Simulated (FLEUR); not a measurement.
HfS2 under changes of volume

One of the cells (23.157 Å³/atom); the others are scaled copies at fixed shape and fractional positions:

```
CELL_PARAMETERS angstrom
3.63966 0.00000 0.00000
-1.81983 3.15204 0.00000
0.00000 0.00000 6.05556
ATOMIC_POSITIONS crystal
Hf 0.00000 0.00000 0.00000
S 0.33333 0.66667 0.23605
S 0.66667 0.33333 0.76395
```

The cell is a database's computed one.

```yaml
Program: FLEUR MaX-R8.1 (later development tree)
Functional: revPBE
Potentials_or_basis: all-electron
Basis: FLAPW
Kmax: 5.44 1/bohr
k_mesh: 8 × 8 × 5
Occupations: fermi-dirac, width 0.05 eV
Spin: no spin polarisation
```

```tsv
volume (Å³/atom)	energy over the lowest point (meV/atom)	gap on the mesh (eV)
21.768	70.66	1.17
22.231	43.64	1.20
23.157	?	?
24.084	0.00	1.29
24.547	2.37	1.31
```

Question: What does the run at 23.157 Å³/atom give?

Answer: Energy over the lowest point 10.15 meV/atom; gap on the mesh 1.25 eV.

Worked out: A Birch-Murnaghan fit of order 2 (a polynomial in V^(-2/3)) to the other rows has its minimum at 24.08 Å³/atom with B0 = V·E''(V) = 86 GPa at fixed shape and positions, which overstates the stiffness. It gives 10.16 meV/atom at 23.157 Å³/atom, against the run's 10.15. A straight line through the other rows of the gap, of slope 1.15 eV per unit of ln V, gives 1.24 eV, against the run's 1.25.

Energies are extrapolated to zero smearing.

Caveats: spin-orbit coupling is left out, which moves the levels of the heavy elements; an odd mesh through Γ misses points on the zone boundary, where band edges often lie; this functional lacks dispersion, which binds the layers, so the pressure and a relaxed spacing across them are unreliable.

Time and hardware: 5 timed runs behind this (revPBE equation of state; inputs of 3 atoms) needed 4.9 to 6.4 min of wall time each (median 5.6 min), on one thread of Intel Xeon 6975P-C (Granite Rapids). Launch command: `inpgen -f crystal.txt -profile fastHighL; fleur_MPI`. The hosts were shared with other jobs.
